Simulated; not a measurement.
Runs of the program on SiS2. The structure is orthorhombic, space group Ibam (No. 72). Conventional cell: a = 5.564 Å, b = 9.545 Å, c = 5.552 Å, α = 90.00°, β = 90.00°, γ = 90.00°. Around S (site symmetry m) lie 2 Si at 2.13 Å. Si (site symmetry 222) has 4 S at 2.13 Å as nearest neighbours.

| task | level | cutoff (eV) | basis error allowed | gap on the mesh (eV) | pressure (GPa) | largest force (eV/Å) |
| --- | --- | --- | --- | --- | --- | --- |
| band structure | PBE | 250 | 0.002 eV/atom | 2.78 | 2.4 | (b) |
| band structure | r2SCAN | 250 | 0.002 eV/atom | 3.17 | 0.6 | 0.02 |
| band structure | PBEsol | 251 | 0.002 eV/atom | 2.69 | 0.8 | 0.18 |
| band structure | LDA | 252 | 0.002 eV/atom | (a) | -0.9 | 0.02 |
| single point | PBEsol | 277 | 0.001 eV/atom | 2.69 | 0.7 | 0.18 |

Alike in all rows: potentials or basis all-electron LAPW, scalar-relativistic; no spin polarisation; cell as given; k mesh 7 × 7 × 7; smearing fermi-dirac 0.05 eV.

Problem. Estimate the missing entries.

Solution. (a) 2.58; (b) 0.29.

Caveats: an odd mesh through Γ misses points on the zone boundary, where band edges often lie (some runs).

Not every run made on this cell is shown here.

Cost: 5 timed runs behind this (inputs of 6 atoms) took 26 to 96 s of wall time each (median 86 s), on 4 threads of Intel Xeon Platinum 8259CL (Skylake/Cascade Lake) or Intel Xeon at 2.5 GHz (Skylake/Cascade Lake). Of these: PBEsol single point, 26 s; PBEsol band structure, 96 s. Each time covers all that its run computed. The hosts were shared, and the program was a development build.
